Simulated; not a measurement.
**Molecular dynamics of Cs3TaO8**

The input (input.yaml):

```yaml
accuracy: low
crystal:
  lattice:
    - [7.434695, 0.0, 0.0]
    - [0.0, 7.434695, 0.0]
    - [0.0, 0.0, 8.290378]
  atoms:
    - { symbol: Cs, position: [0.0, 0.0, 0.5] }
    - { symbol: Cs, position: [0.5, 0.0, 0.25] }
    - { symbol: Cs, position: [0.0, 0.5, 0.25] }
    - { symbol: Ta, position: [0.0, 0.0, 0.0] }
    - { symbol: O, position: [0.370584, 0.370584, 0.6781044] }
    - { symbol: O, position: [0.6959693, 0.3040307, 0.4826248] }
    - { symbol: O, position: [0.129416, 0.870584, 0.8218956] }
    - { symbol: O, position: [0.129416, 0.129416, 0.1781044] }
    - { symbol: O, position: [0.870584, 0.129416, 0.8218956] }
    - { symbol: O, position: [0.3040307, 0.6959693, 0.4826248] }
    - { symbol: O, position: [0.1959693, 0.1959693, 0.0173752] }
    - { symbol: O, position: [0.3040307, 0.3040307, 0.5173752] }
    - { symbol: Cs, position: [0.5, 0.5, 0.0] }
    - { symbol: Cs, position: [0.0, 0.5, 0.75] }
    - { symbol: Cs, position: [0.5, 0.0, 0.75] }
    - { symbol: Ta, position: [0.5, 0.5, 0.5] }
    - { symbol: O, position: [0.870584, 0.870584, 0.1781044] }
    - { symbol: O, position: [0.1959693, 0.8040307, 0.9826248] }
    - { symbol: O, position: [0.629416, 0.370584, 0.3218956] }
    - { symbol: O, position: [0.629416, 0.629416, 0.6781044] }
    - { symbol: O, position: [0.370584, 0.629416, 0.3218956] }
    - { symbol: O, position: [0.8040307, 0.1959693, 0.9826248] }
    - { symbol: O, position: [0.6959693, 0.6959693, 0.5173752] }
    - { symbol: O, position: [0.8040307, 0.8040307, 0.0173752] }
basis:
  ecutwfc: 420.0
kpoints:
  mp_grid: { grid: [1, 1, 1] }
hamiltonian:
  xc: lda
scf:
  occupations: { method: fermi_dirac, width: 0.05 }
  lower_state_search: "off"
md:
  timestep: 1
  n_steps: 210
  ensemble: npt_langevin
  temperature: 1500.0
  initial_velocities: maxwell_boltzmann
  seed: 729459
  friction: 0.01
  pressure: 5.0
  fix_cell: [shape]
```

Command:

```bash
$ dft run input.yaml --threads 1 --pin off --max-ram 3072MiB --backend cpu --events-out ev --progress --plain --runs-dir out
```

It starts from an unrelaxed structure (largest force component 0.73 eV/Å).

Output, in part (step lines):

```
md step     0: t =     0.00 fs  T =  1437.5 K  F+E_penalty+E_count = -61272.76163655 eV  E_kin = 4.459470 eV  conserved = -61254.79339819 eV  P_inst = -3.1964 GPa  V = 458.2481 Å³  selection 1  (11 SCF iters)
md step     1: t =     1.00 fs  T =  1502.2 K  F+E_penalty+E_count = -61272.75740852 eV  E_kin = 4.660167 eV  conserved = -61254.79339640 eV  P_inst = -2.9333 GPa  V = 458.2248 Å³  selection 1  (10 SCF iters)
md step     2: t =     2.00 fs  T =  1494.5 K  F+E_penalty+E_count = -61272.71018319 eV  E_kin = 4.636192 eV  conserved = -61254.79361175 eV  P_inst = -2.6531 GPa  V = 458.1357 Å³  selection 1  (10 SCF iters)
md step     3: t =     3.00 fs  T =  1459.8 K  F+E_penalty+E_count = -61272.62330118 eV  E_kin = 4.528793 eV  conserved = -61254.79374513 eV  P_inst = -2.2976 GPa  V = 457.9207 Å³  selection 1  (10 SCF iters)
md step     4: t =     4.00 fs  T =  1381.5 K  F+E_penalty+E_count = -61272.49590861 eV  E_kin = 4.285782 eV  conserved = -61254.79351269 eV  P_inst = -1.9105 GPa  V = 457.6324 Å³  selection 1  (9 SCF iters)
md step     5: t =     5.00 fs  T =  1309.4 K  F+E_penalty+E_count = -61272.32865747 eV  E_kin = 4.062083 eV  conserved = -61254.79336142 eV  P_inst = -1.4823 GPa  V = 457.3494 Å³  selection 1  (7 SCF iters)
md step     6: t =     6.00 fs  T =  1182.4 K  F+E_penalty+E_count = -61272.13567796 eV  E_kin = 3.667939 eV  conserved = -61254.79248033 eV  P_inst = -1.0452 GPa  V = 456.9983 Å³  selection 1  (7 SCF iters)
md step     7: t =     7.00 fs  T =  1042.5 K  F+E_penalty+E_count = -61271.93384477 eV  E_kin = 3.234036 eV  conserved = -61254.79198877 eV  P_inst = -0.5736 GPa  V = 456.5145 Å³  selection 1  (7 SCF iters)
[... lines left out ...]
```

The steps, from the saved trajectory:

| time (fs) | T (K) | potential energy less start (eV) | conserved less start (meV/atom) | P (GPa) | volume (Å³) |
| --- | --- | --- | --- | --- | --- |
| 0.0 | 1438 | 0.000 | 0.00 | -3.2 | 458.2 |
| 7.0 | 1042 | 0.828 | 0.06 | -0.6 | 456.5 |
| 14.0 | 907 | 1.750 | 0.13 | 2.3 | 451.2 |
| 21.0 | 912 | 1.684 | -0.03 | 1.8 | 443.2 |
| 28.0 | 945 | 2.182 | 0.03 | 0.5 | 433.7 |
| 35.0 | 971 | 2.490 | 0.06 | -0.2 | 421.6 |
| 42.0 | 1206 | 2.598 | -0.15 | 2.7 | 405.6 |
| 49.0 | 1133 | 3.365 | 0.06 | 7.0 | 388.8 |
| 56.0 | 1336 | 3.901 | -0.04 | 10.4 | 374.0 |
| 63.0 | 1253 | 5.292 | 0.06 | 11.8 | 363.4 |
| 70.0 | 1370 | 6.316 | 0.08 | 14.2 | 355.5 |
| 77.0 | 1812 | 6.258 | -0.08 | 17.0 | 352.2 |
| 84.0 | 1722 | 6.506 | 0.05 | 18.6 | 355.4 |
| 91.0 | 1822 | 5.473 | -0.06 | 15.0 | 364.0 |
| 98.0 | 1863 | 4.239 | -0.11 | 9.5 | 375.9 |
| 105.0 | 1584 | 4.169 | 0.12 | 6.5 | 390.0 |
| 112.0 | 1757 | 3.300 | -0.17 | 4.6 | 403.8 |
| 119.0 | 1337 | 3.924 | 0.05 | 3.8 | 417.0 |
| 126.0 | 1214 | 4.020 | 0.04 | 2.3 | 428.4 |
| 133.0 | 1429 | 3.321 | -0.01 | 0.8 | 438.2 |
| 140.0 | 1471 | 3.050 | 0.06 | 0.3 | 444.4 |
| 147.0 | 1603 | 2.964 | -0.03 | 0.9 | 446.0 |
| 154.0 | 1697 | 3.272 | 0.06 | 2.8 | 446.5 |
| 161.0 | 1955 | 2.944 | 0.01 | 2.8 | 445.8 |
| 168.0 | 1776 | 2.669 | -0.12 | 0.6 | 443.6 |
| 175.0 | 1258 | 3.814 | 0.12 | -0.3 | 440.0 |
| 182.0 | 1217 | 4.281 | -0.05 | 1.1 | 435.0 |
| 189.0 | 1094 | 4.632 | -0.01 | 4.0 | 427.9 |
| 196.0 | 981 | 5.130 | 0.13 | 6.4 | 420.1 |
| 203.0 | 1527 | 4.446 | -0.02 | 7.2 | 413.1 |
| 210.0 | 1476 | 4.331 | 0.10 | 6.7 | 408.6 |

All steps were run. The conserved energy stayed within 0.21 meV per atom of its start (net change 0.1 meV per atom), so the integration is sound. A run of 0.21 ps of so small a system gives no equilibrium averages. Limits of this set-up: coarse k mesh, low accuracy level. The cell's volume went from 458 to 409 Å³.

Mean squared displacements from the first frame to the last, about the centre of mass, the cell's change included: Cs 0.16 Å², Ta 0.06 Å², O 0.33 Å².

Last frame:

```xyz
24
Lattice="7.1556 0.0000 0.0000 0.0000 7.1556 0.0000 0.0000 0.0000 7.9792" Properties=species:S:1:pos:R:3
Cs 0.046 0.647 4.470
Cs 4.044 -0.008 2.144
Cs 0.426 4.031 2.067
Ta 0.109 -0.088 0.414
O 2.979 2.298 5.477
O 5.538 2.647 3.620
O 0.878 5.902 7.038
O 1.012 0.853 1.917
O 6.187 0.626 6.996
O 2.021 4.475 4.347
O 1.974 1.009 0.726
O 2.802 1.850 3.981
Cs 3.824 3.743 0.260
Cs 0.320 3.533 6.511
Cs 3.552 -0.193 6.314
Ta 3.810 3.544 4.135
O 6.438 6.084 1.737
O 1.368 5.389 8.219
O 4.987 3.170 2.441
O 4.686 4.233 5.851
O 2.958 5.160 3.453
O 5.928 1.403 8.146
O 5.222 5.083 4.731
O 5.810 5.714 0.281
```

Time of the run: 6.9 min on 1 CPU thread of a shared host.
